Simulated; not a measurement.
# AlGaN2: course of a relaxation

Computed with an electronic-structure code, DFT LDA, scalar-relativistic, plane waves, PAW. (420 eV cutoff, 12×12×6 k-mesh, Gaussian smearing of 0.02 eV, no spin polarisation)

What was changed: relaxed at 3 GPa.

Command:

```bash
dft run input.yaml --threads 1 --pin off --max-ram 2560MiB --backend cpu --events-out ev --progress --plain --runs-dir out
```

Input:

```yaml
crystal:
  lattice:
    - [3.0900916112, 0.0, 0.0]
    - [-1.5450458056, 2.6760978353, 0.0]
    - [0.0, 0.0, 5.0046225167]
  atoms:
    - { symbol: Al, position: [0.0, 0.0, 0.9995151811] }
    - { symbol: Ga, position: [0.6666666667, 0.3333333333, 0.4972036879] }
    - { symbol: "N", position: [0.6666666667, 0.3333333333, 0.1128430026] }
    - { symbol: "N", position: [0.0, 0.0, 0.6268381384] }
basis:
  ecutwfc: 420
kpoints:
  mp_grid: { grid: [12, 12, 6] }
hamiltonian:
  xc: lda
scf:
  occupations: { method: gaussian, width: 0.02 }
output:
  forces: true
  stress: true
  eigenvalues: true
relax:
  adjacent_minimum: "off"
  f_tol: 0.008
  max_steps: 50
  cell: { stress_tol: 0.08, p_target: 3.0 }
```

F is the free energy. Steps run on the plane waves of an earlier cell, but the last one, and at times one on the way, on a freshly chosen basis, so a repeated geometry can differ a little in energy. The relaxation lowers the enthalpy F + PV at the target pressure, so F itself can rise.

Steps:

| step | F − F(1) (eV) | largest force component (eV/Å) | V (Å³/atom) | P (GPa) |
| --- | --- | --- | --- | --- |
| 1 | 0.0000 | 0.019 | 10.346 | 6.23 |
| 2 | -0.0093 | 0.010 | 10.427 | 4.39 |
| 3 | -0.0140 | 0.003 | 10.489 | 3.03 |
| 4 | -0.0166 | 0.003 | 10.489 | 3.12 |
| 5 | -0.0170 | 0.000 | 10.495 | 3.00 |
| 6 | -0.0171 | 0.000 | 10.495 | 3.01 |

Relaxed structure:

```cif
data_structure
_symmetry_space_group_name_H-M 'P 1'
_symmetry_Int_Tables_number 1
_cell_length_a 3.1048
_cell_length_b 3.1048
_cell_length_c 5.0283
_cell_angle_alpha 90.000
_cell_angle_beta 90.000
_cell_angle_gamma 120.000
_cell_volume 41.98
loop_
_atom_site_label
_atom_site_type_symbol
_atom_site_fract_x
_atom_site_fract_y
_atom_site_fract_z
_atom_site_occupancy
Al1 Al 0.00000 0.00000 0.99957 1
Ga1 Ga 0.66667 0.33333 0.49714 1
N1 N 0.66667 0.33333 0.11280 1
N2 N 0.00000 0.00000 0.62688 1
```

It takes space group P3m1 (No. 156, trigonal). The conventional cell has a = 3.105 Å, b = 3.105 Å, c = 5.028 Å, α = 90.00°, β = 90.00°, γ = 120.00°. Al (site symmetry 3m) is surrounded by 4 N at 1.87 to 1.88 Å. Ga (site symmetry 3m) is surrounded by 4 N at 1.91 to 1.93 Å. N (site symmetry 3m) has 3 Al at 1.88 Å and 1 Ga at 1.93 Å as nearest neighbours. Around N (site symmetry 3m) lie 1 Al at 1.87 Å and 3 Ga at 1.91 Å.

The run converged. Time: 21 s on 1 thread of Intel(R) Xeon(R) 6975P-C (Granite Rapids) (shared host), peak memory 0.41 GiB.